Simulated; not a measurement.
## Barrier of one jump, B in TiAl3

These are results of DFT PBE, scalar-relativistic, plane waves, PAW, not measurements. Run with 420 eV cutoff, 4×4×4 k-mesh, shifted by half a step, Gaussian smearing of 0.10 eV, no spin polarisation.

Host crystal, relaxed:

```cif
data_structure
_symmetry_space_group_name_H-M 'P 1'
_symmetry_Int_Tables_number 1
_cell_length_a 5.0972
_cell_length_b 5.0972
_cell_length_c 5.0972
_cell_angle_alpha 135.679
_cell_angle_beta 135.679
_cell_angle_gamma 64.477
_cell_volume 63.75
loop_
_atom_site_label
_atom_site_type_symbol
_atom_site_fract_x
_atom_site_fract_y
_atom_site_fract_z
_atom_site_occupancy
Ti1 Ti 0.00000 0.00000 0.00000 1
Al1 Al 0.50000 0.50000 0.00000 1
Al2 Al 0.75000 0.25000 0.50000 1
Al3 Al 0.25000 0.75000 0.50000 1
```

In a supercell of 20 host sites, interstitial B hops to an equivalent place, moving 2.72 Å between the relaxed ends. Climbing-image nudged elastic band at fixed cell with images 0 (start) to 6 (end), the path measured over all atoms, converged to 0.05 eV/Å; the order of the saddle wasn't checked, and the small cell leaves errors of about a tenth of an eV.

Supercell rows in host cell vectors: 0 -1 -2; 1 -1 1; -2 0 -1. B was set at (0.000, 0.500, 0.500) of the host cell.

At the relaxed start B has 2 Al at 2.04 Å, 2 Ti at 2.07 Å, 2 Al at 2.19 Å.

Task: What barrier does the band give, and what surrounds the atom at the top?

Result: 2.43 eV at image 3, where B has 1 Al at 1.92 Å, 1 Ti at 1.97 Å, 2 Al at 2.46 Å, 2 Al at 2.48 Å.

Cost: 1 run of about 27 core-minutes, on Oxide Virtual Turin-like Processor (Zen 5) (shared hosts).